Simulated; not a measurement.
# LaC2 (I4/mmm): band structure with PBEsol

Aim: the band structure of LaC2 with PBEsol.

Program: an electronic-structure code. These are calculated values, not measurements. Logs are shortened: lines on timing, memory, paths and dates and some standing lists are left out, and cuts for length are marked.

**1. Starting point**

It takes space group I4/mmm (No. 139, tetragonal). Conventional cell: a = 3.934 Å, b = 3.934 Å, c = 6.572 Å, α = 90.00°, β = 90.00°, γ = 90.00°. Around La (site symmetry 4/mmm) lie 10 C at 2.65 to 2.85 Å. C (site symmetry 4mm) is surrounded by 1 C at 1.27 Å.

**2. Band structure, PBEsol**

input.yaml

```yaml
crystal:
  lattice:
    - [-1.967, 1.967, 3.286]
    - [1.967, -1.967, 3.286]
    - [1.967, 1.967, -3.286]
  atoms:
    - { symbol: La, position: [0.0, 0.0, 0.0] }
    - { symbol: C, position: [0.597, 0.597, 0.0] }
    - { symbol: C, position: [0.403, 0.403, 0.0] }
hamiltonian:
  xc: pbesol
  pseudopotentials: { kind: paw }
kpoints:
  mp_grid: { grid: [10, 10, 10] }
  band_path:
    path:
      - [[0.0, 0.0, 0.0], [0.5, -0.5, 0.0], [0.5, -0.5, 0.1791610529], [0.3395805264, -0.3395805264, 0.3395805264], [0.0, 0.0, 0.0], [0.5, 0.5, -0.5], [0.6604194736, 0.3395805264, -0.3395805264], [0.5, 0.0, 0.0], [0.75, -0.25, -0.25], [0.8208389471, 0.1791610529, -0.5], [0.5, 0.5, -0.5]]
      - [[0.5, -0.5, 0.0], [0.75, -0.25, -0.25]]
    npoints: 14
scf:
  occupations: { method: fermi_dirac, width: 0.05 }
  n_extra_bands: 7
output:
  forces: true
  stress: true
  eigenvalues: true
  fatbands: true
```

Potentials or basis: built-in PAW.

Launch:

```bash
$ dft run input.yaml --threads 2 --pin off --max-ram 5632MiB --backend cpu --events-out ev --progress --plain --runs-dir out
```

The program printed:

```text
Warning: RAYON_NUM_THREADS=2 ignored (pool sized by the plan → 2); use --threads N
La: projections on atomic orbitals take those of the free atom [Kr 4d10] 4f0 5s2 5p6 5d1 6s2, of charge +0.00 (hamiltonian.pseudopotentials.projection_atoms); the dataset's partial waves leave at most 1.9e-5 of an orbital's norm unspanned inside its sphere
scf.n_extra_bands = 7 over 10 filled bands (N_el = 19.0): the run solves 17 bands
Engine: dft, aarch64-unknown-linux-gnu
Pseudopotentials: kind: paw
Pseudopotential: La, paw, valence charge 11, recommended cutoff 420 eV (normal), La.paw
Pseudopotential: C, paw, valence charge 4, recommended cutoff 420 eV (normal), C.paw
Functional definition: PBEsol
  exchange = pbesol_x
  correlation = pbesol_c
Crystal: 3 atoms, lattice volume = 50.855 Å³
Basis set: ecut = 420 eV, 1007 PW (Γ), exchange–correlation on 60×60×60 points (8 copies of the dense FFT grid, shifted against one another)
Bands: 17, of which v1, the nominal top of the filled ones, is band 10 counted from 1 (9 counted from 0)
Symmetry: 16 space group operations
Space group: I4/mmm (ITA 139), of the structure as read, at distance tolerance 3.7e-5 Å
k-points: 102 of 1000
Non-local potential: La, projectors of the file, l = 0: 3, l = 1: 2, l = 2: 2, l = 3: 3
Non-local potential: C, projectors of the file, l = 0: 2, l = 1: 2, l = 2: 1
PAW form: soft (Blöchl's): semilocal exchange-correlation on the pseudo side does not see the compensation charge
PAW frozen core: La, regenerated for the run's functional, and the local potential with it (the file was generated under x = pbe(κ = 0.804, μ = 0.2195149727645171), c = pbe(β = 0.06672455060314922))
PAW frozen core: C, regenerated for the run's functional, and the local potential with it (the file was generated under x = pbe(κ = 0.804, μ = 0.2195149727645171), c = pbe(β = 0.06672455060314922))
PAW one-centre angular grid: La, 590 points (default); XC on 64 Gauss nodes
PAW one-centre angular grid: C, 110 points (default); XC on 64 Gauss nodes
Initial density: superposition of atomic densities (neutral atoms: chi_scale 0, normalization atom), corrected by the library's trained network
Initial wavefunctions: pseudopotential atomic-orbital guess
Functional: x = pbesol(κ = 0.804, μ = 0.12345679012345678), c = pbesol(β = 0.046)
SCF iter   1: F=—  HF=-6655.017881 eV  |F-HF|=—  |Δ(HF+E_count)|=         —  Δρ=5.43e-3  dr2=1.82e-2  ethr=1.77e-3  ⟨swp⟩=4.7  Hψ=7393  notcnv=0
preconditioner: auto → Kerker (q_TF=auto, 2.315 Å⁻¹)  [metal: Δε(μ)=0.025 eV  Ē_g=11.608 eV  σ=0.050 eV  W_gap=0.12  n_scr=14 (ndim 8)  ℏωp=21.5 eV  f_vac=0.000  D(μ)=1.25/eV (n_scr^D=10)]
SCF iter   2: F=—  HF=-6655.014654 eV  |F-HF|=—  |Δ(HF+E_count)|=   3.23e-3  Δρ=2.29e-3  dr2=3.22e-3  ethr=9.55e-5  ⟨swp⟩=2.5  Hψ=3318  notcnv=0  defer=1
SCF iter   3: F=—  HF=-6655.014381 eV  |F-HF|=—  |Δ(HF+E_count)|=   2.73e-4  Δρ=6.17e-4  dr2=2.47e-4  ethr=1.69e-5  ⟨swp⟩=2.0  Hψ=2741  notcnv=0  defer=2
SCF iter   4: F=—  HF=-6655.014385 eV  |F-HF|=—  |Δ(HF+E_count)|=   3.58e-6  Δρ=1.43e-4  dr2=1.04e-5  ethr=1.30e-6  ⟨swp⟩=2.4  Hψ=2456  notcnv=0  defer=1
SCF iter   5: F=—  HF=-6655.014387 eV  |F-HF|=—  |Δ(HF+E_count)|=   2.07e-6  Δρ=3.55e-5  dr2=5.38e-7  ethr=5.47e-8  ⟨swp⟩=2.4  Hψ=2252  notcnv=0  defer=1
SCF iter   6: F=-6655.014387 eV  HF=-6655.014387 eV  |F-HF|=5.71e-9  |Δ(HF+E_count)|=   3.28e-7  Δρ=7.10e-6  dr2=1.97e-8  ethr=5.26e-10  ⟨swp⟩=8.2  Hψ=8578  notcnv=0
SCF 1 converged in 6 iterations: F = -6655.014387 eV  dr2 = 1.97e-8
NSCF: frozen V_eff on 156 k-points
SCF converged after 6 iterations
Free energy (F): -6655.014387 eV
Harris-Foulkes:  -6655.014387 eV  (|F-HF|=5.71e-9)
Internal energy: -6655.004447 eV  (E = F + TS)
E sigma→0 (E₀):  -6655.009417 eV
Entropy (-TS):   -0.009940 eV (-3.313 meV/atom)
Fermi energy:    10.317879 eV
--- Per-component energies (eV) ---
  E_band       = -29.884917
  E_kinetic    = 365.046730
  E_local      = -514.967847  (includes V_loc(G=0)·N_el)
  E_nonlocal   = 153.589714
  E_hartree    = 154.281707
  E_xc         = -232.226214
  E_vxc        = -263.782187  (∫ρ·V_xc dr)
  E_paw        = -5519.189993  (= ΣΔE_a)
  E_vpaw       = -78.333071  (= ΣTr[D̂ρ^β])
  E_aug_tail   = 0.000014  (compensation charges beyond the density's cutoff)
  E_ewald      = -1061.750269
  E_core_change = 0.211710  (= ΣΔE_core)
  E_smearing   = -0.009940  (= −TS)
  E_closure    = -0.000000  (closes the sum)
  Σ components = -6655.014387   (vs F -6655.014387, Δ=0.00e0)
--- Forces (eV/Å), atoms counted from 1 ---
  atom   1  La     0.00000000     0.00000000     0.00000000
  atom   2  C     -0.00000000     0.00000000     1.29627876
  atom   3  C     -0.00000000     0.00000000    -1.29627876
  max |Σ_I F_I| component: 2.22e-16 eV/Å
--- Stress (GPa, compression-positive) ---
       -2.608708       0.000000       0.000000
        0.000000      -2.608708       0.000000
       -0.000000       0.000000       1.893027
  P = ⅓ Tr σ = -1.1081 GPa (-11.081 kbar)
--- Band table (eV; the first three rows and the last of 102) ---
  k-point 0: bands = ["-22.1405", "-5.6572", "-5.6572", "-5.5160", "-4.5068", "5.4560", "5.4997", "7.0408", "7.0408", "10.2642", "10.2642", "10.8244", "12.1799", "12.7937", "12.8588", "12.8588", "12.9165"]
  k-point 1: bands = ["-22.1287", "-5.9920", "-5.7038", "-5.5363", "-4.1185", "5.3736", "5.5103", "6.5786", "6.9968", "9.9159", "10.6712", "11.1865", "12.3519", "12.7605", "12.8308", "12.8897", "12.8995"]
  k-point 2: bands = ["-22.0982", "-6.3989", "-5.8239", "-5.5902", "-3.6905", "5.2472", "5.3893", "6.2439", "6.9572", "9.2474", "11.5824", "11.9280", "12.5898", "12.6168", "12.7869", "12.9453", "12.9762"]
  k-point 101: bands = ["-22.0785", "-6.2437", "-5.8177", "-5.8177", "-4.4257", "4.9566", "6.8688", "6.8688", "7.6223", "9.5644", "12.5832", "12.6033", "12.6350", "12.6350", "12.6562", "13.0112", "13.0112"]
```

bands.tsv:

```text
# k_distance	band_0	band_1	band_2	band_3	band_4	band_5	band_6	band_7	band_8	band_9	band_10	band_11	band_12	band_13	band_14	band_15	band_16
# fermi_ev = 10.317879
# lock_threshold_ev = 1e-12
# [0, 0, 0] at k_distance = 0.000000
[... 170 lines left out ...]
7.681949	-32.337502	-16.615014	-16.530640	-16.168593	-14.607223	-5.897184	-3.619492	-3.536608	-2.337617	-0.844934	0.438376	2.183015	2.201086	2.462176	2.475830	2.631308	2.710728
7.716094	-32.337498	-16.601407	-16.544563	-16.175388	-14.595214	-5.939388	-3.613381	-3.559132	-2.278838	-0.644210	0.215534	2.185929	2.198110	2.472996	2.475809	2.617449	2.715353
7.750239	-32.337496	-16.587385	-16.558783	-16.179562	-14.587790	-5.965045	-3.604702	-3.577853	-2.242770	-0.436797	-0.005629	2.188935	2.195065	2.475796	2.480955	2.607607	2.720435
7.784383	-32.337494	-16.573117	-16.573117	-16.180968	-14.585276	-5.973636	-3.592833	-3.592833	-2.230617	-0.223511	-0.223511	2.191994	2.191994	2.475792	2.483963	2.603963	2.726014
```

fatbands.tsv:

```text
# ik	k_distance	band	e_minus_ef	la0_l0_5S	la0_l0_6S	la0_l1_5P	la0_l2_5D	la0_l3_4F	c1_l0_2S	c1_l1_2P	c2_l0_2S	c2_l1_2P
# projection_atom_La: [Kr 4d10] 4f0 5s2 5p6 5d1 6s2
# fermi_ev = 10.317879
# lock_threshold_ev = 1e-12
# [0, 0, 0] at k_distance = 0.000000
[... 16 lines left out ...]
0	0.000000	2	-15.975049	0.000000	0.000000	0.973961	0.000000	0.000389	0.000000	0.012684	0.000000	0.012684
0	0.000000	3	-15.833891	0.000000	0.000000	0.981397	0.000000	0.000002	0.000586	0.008530	0.000586	0.008530
0	0.000000	4	-14.824677	0.031789	0.194094	0.000000	0.002502	0.000000	0.274360	0.109684	0.274360	0.109684
0	0.000000	5	-4.861850	0.000000	0.000000	0.010511	0.000000	0.072910	0.280385	0.175047	0.280385	0.175047
[... 1883 lines left out ...]
111	5.898319	2	-16.565768	0.000024	0.000196	0.904088	0.007239	0.000647	0.000000	0.043769	0.000000	0.043769
111	5.898319	3	-16.167757	0.000000	0.000000	0.857077	0.038283	0.000326	0.050401	0.001349	0.050401	0.001349
111	5.898319	4	-14.56
```

It took 4.5 s on 2 threads of Arm Neoverse V2, shared host; peak memory 0.38 GiB.

What came out:

```
Free energy            : -6655.0144 eV
Pressure               : -1.1 GPa
Largest force          : 1.296 eV/Å
Band gap on the k mesh : none (metal or under the smearing width)
```

Forces in eV/Å, atoms in the order of the input:
```
La   0.000  0.000  0.000
C    0.000  0.000  1.296
C    0.000  0.000 -1.296
```

Stress tensor (GPa, compression positive):
```
-2.61  0.00  0.00
 0.00 -2.61  0.00
 0.00  0.00  1.89
```

Levels at the corners of the path, in eV from the Fermi level:
```csv
point,band 6,band 7,band 8,band 9,band 10,band 11,band 12,band 13,band 14,band 15
Γ,-4.86,-4.82,-3.28,-3.28,-0.05,-0.05,0.51,1.86,2.48,2.54
X,-4.99,-3.62,-3.47,-3.16,-2.22,2.11,2.17,2.22,2.38,2.48
Y,-5.33,-4.38,-3.69,-3.16,-0.65,1.86,2.17,2.27,2.35,2.35
S,-5.48,-4.73,-4.30,-3.02,1.16,1.58,1.82,2.34,2.37,2.41
Γ,-4.86,-4.82,-3.28,-3.28,-0.05,-0.05,0.51,1.86,2.48,2.54
Z,-5.36,-3.45,-3.45,-2.70,-0.75,2.27,2.29,2.32,2.32,2.34
S1,-5.48,-4.73,-4.30,-3.02,1.16,1.58,1.82,2.34,2.37,2.41
N,-6.55,-4.99,-4.63,-2.26,1.07,1.52,2.00,2.40,2.44,2.53
P,-5.97,-3.59,-3.59,-2.23,-0.22,-0.22,2.19,2.19,2.48,2.48
Y1,-5.33,-4.38,-3.69,-3.16,-0.65,1.86,2.17,2.27,2.35,2.35
Z,-5.36,-3.45,-3.45,-2.70,-0.75,2.27,2.29,2.32,2.32,2.34
X,-4.99,-3.62,-3.47,-3.16,-2.22,2.11,2.17,2.22,2.38,2.48
P,-5.97,-3.59,-3.59,-2.23,-0.22,-0.22,2.19,2.19,2.48,2.48
```

Caveat: spin-orbit coupling is left out, which moves the levels of the heavy elements; the PAW data sets come from PBE, with cores solved anew for the run's functional, which leaves a small shift of forces and pressure; forces of over 1 eV/Å show positions far from the minimum, so gaps and moduli don't describe the material at rest.

**3. For comparison**

An earlier run on the cell as given: functional PBEsol; potentials or basis built-in PAW; cutoff 420 eV (not typed: the program's choice for these potentials); k mesh 10 × 10 × 10; occupations fermi-dirac, width 0.05 eV; no spin polarisation.

* Pressure: -1.1 GPa
* Largest force: 1.296 eV/Å
* Band gap on the k mesh: none (metal or under the smearing width)
